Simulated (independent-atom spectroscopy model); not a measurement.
Simulated microprobe data: single-scattering Monte Carlo (8000 tracks, Dirac elastic cross sections, Joy-Luo stopping), k-ratios against notional pure-element standards, absorption on the way out, no fluorescence or Coster-Kronig feeding. H to Be give no line.

Task: At 10 keV and take-off angle 40° a compound of density 8.117 g/cm³ gives the k-ratios P Kα 0.254, Ru Lα 0.702. It holds only these elements. What is its simplest formula?

Result: The composition follows by iterating the matrix correction: PRu, with mass fractions P 23.5 %, Ru 76.5 %. The matrix corrections, mass fraction over k-ratio, are P 0.92, Ru 1.09; the escaping fractions of the generated X-rays are P 0.89, Ru 0.90.

Run: 0.44 s of CPU time on 1 thread of Intel(R) Xeon(R) Processor @ 2.60GHz (shared host), peak memory 0.87 GiB. The time includes the standards where they had not yet been cached.
